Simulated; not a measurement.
The system is AgPt3.

```
Pt Ag
1.0
     3.90000    0.00000    0.00000
     0.00000    3.90000    0.00000
     0.00000    0.00000    3.90000
Pt Ag
3 1
Direct
  0.50000 0.50000 0.00000
  0.50000 0.00000 0.50000
  0.00000 0.50000 0.50000
  0.00000 0.00000 0.00000
```

```yaml
Program: an electronic-structure code
Task: single point
Functional: PBEsol
Potentials_or_basis: all-electron LAPW, scalar-relativistic
Cutoff: 274 eV (chosen from the basis error)
Basis_error_allowed: 0.001 eV/atom
k_mesh: 7 × 7 × 7
Occupations: fermi-dirac, width 0.05 eV
Spin: no spin polarisation
```

On this cell: pressure 7.9 GPa; largest force zero by symmetry; band gap on the k mesh none (metal or under the smearing width).

The same run follows on a disturbed copy (atoms moved at random, drawn with an rms of 0.05 Å):

```
Pt Ag
1.0
     3.90000    0.00000    0.00000
     0.00000    3.90000    0.00000
     0.00000    0.00000    3.90000
Pt Ag
3 1
Direct
  0.49508 0.49779 0.99349
  0.50347 0.99422 0.50772
  0.00295 0.49218 0.50020
  0.99047 0.99869 0.99273
```

Question: What does the disturbed cell give?

Answer: The energy (extrapolated to zero smearing) moves by +10.6 meV/atom; pressure 8.4 GPa; largest force 0.858 eV/Å; band gap on the k mesh none (metal or under the smearing width).

Forces on the atoms (eV/Å):
```
Pt   0.069 -0.063  0.555
Pt  -0.361  0.023 -0.778
Pt  -0.142  0.222 -0.391
Ag   0.434 -0.182  0.614
```

Stress tensor (GPa, compression positive):
```
 8.39  0.03  0.36
 0.03  8.27 -0.14
 0.36 -0.14  8.48
```

Cost: of two timed runs behind this (PBEsol single point; inputs of 4 atoms), the shorter took 31 s of wall time and the longer 8.8 min, on 2 threads of Arm Neoverse V1. Launch command: `dft run input.yaml --threads 2 --pin off --max-ram 8192MiB --backend cpu --events-out ev --progress --plain --runs-dir out`. The hosts were shared with other jobs. The program was a development build.
